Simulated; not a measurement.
## GdNi: elastic constants with PBEsol

Crystal: GdNi.

```
CELL_PARAMETERS angstrom
1.88900 -5.18250 0.00000
1.88900 5.18250 0.00000
0.00000 0.00000 4.22100
ATOMIC_POSITIONS crystal
Gd 0.14000 0.86000 0.75000
Gd 0.86000 0.14000 0.25000
Ni 0.42800 0.57200 0.75000
Ni 0.57200 0.42800 0.25000
```

```yaml
Program: an electronic-structure code
Task: elastic constants
Functional: PBEsol
Potentials_or_basis: built-in PAW
Cutoff: "420 eV (not typed: the program's choice for these potentials)"
k_mesh: 6 × 6 × 5
Occupations: fermi-dirac, width 0.05 eV
Spin: collinear spin, ferromagnetic start
Starting_moments: "[7.0, 7.0, 1.0, 1.0] μB"
Atoms_under_strain: relaxed
```

* Pressure: -3.9 GPa
* Band gap on the k mesh: none (metal or under the smearing width)
* Net moment: 14.56 μB per cell
* Absolute moment: 14.64 μB per cell
* Site moments: Gd +6.99; Ni -0.00 μB
* Voigt bulk modulus: 60 GPa

Stress tensor (GPa, compression positive):
```
-3.54  0.00  0.00
 0.00 -3.86  0.00
 0.00  0.00 -4.42
```

Levels at points of the mesh, in eV from the Fermi level:
Spin up:
| k point | band 39 | band 40 | band 41 | band 42 | band 43 | band 44 | band 45 | band 46 | band 47 | band 48 |
| --- | --- | --- | --- | --- | --- | --- | --- | --- | --- | --- |
| (0.00, 0.00, 0.00) | -1.34 | -1.32 | -1.17 | -1.08 | 0.87 | 0.92 | 1.04 | 1.79 | 2.06 | 2.37 |
| (0.00, -0.50, 0.00) | -1.41 | -1.21 | -1.07 | -1.06 | -0.50 | -0.38 | 0.40 | 0.56 | 1.61 | 2.50 |
| (-0.50, -0.50, 0.00) | -1.44 | -1.28 | -1.26 | -1.17 | 0.36 | 0.94 | 0.95 | 1.95 | 2.27 | 2.31 |
Spin down:
| k point | band 25 | band 26 | band 27 | band 28 | band 29 | band 30 | band 31 | band 32 | band 33 | band 34 |
| --- | --- | --- | --- | --- | --- | --- | --- | --- | --- | --- |
| (0.00, 0.00, 0.00) | -1.32 | -1.28 | -1.21 | -1.13 | 0.59 | 0.67 | 0.71 | 0.80 | 0.86 | 0.87 |
| (0.00, -0.50, 0.00) | -1.43 | -1.16 | -1.11 | -1.10 | -0.23 | 0.07 | 0.20 | 0.54 | 0.79 | 0.81 |
| (-0.50, -0.50, 0.00) | -1.41 | -1.28 | -1.27 | -1.22 | 0.54 | 0.59 | 0.67 | 0.78 | 0.79 | 0.80 |

Elastic tensor in Voigt notation (GPa, in the Cartesian axes of the cell as first typed):
```
81 41 54  0  0  0
40 72 59  0  0  0
53 58 81  0  0  0
 0  0  0 36  0  0
 0  0  0  0 22  0
 0  0  0  0  0 25
```

Run time: 9.2 min on 2 threads of Intel(R) Xeon(R) Platinum 8259CL CPU @ 2.50GHz (Skylake/Cascade Lake) (shared host), peak memory 0.86 GiB.

Caveat: the cell is more than 3 GPa from zero pressure, which shifts response properties; elastic constants of metals need much finer meshes, so these are rough; spin-orbit coupling is left out, which moves the levels of the heavy elements; without U or exact exchange the f levels are misplaced, which can close gaps and shift moments and volumes; the PAW data sets come from PBE, with cores solved anew for the run's functional, which leaves a small shift of forces and pressure. The state reached can hang on the start; a lower one may exist.
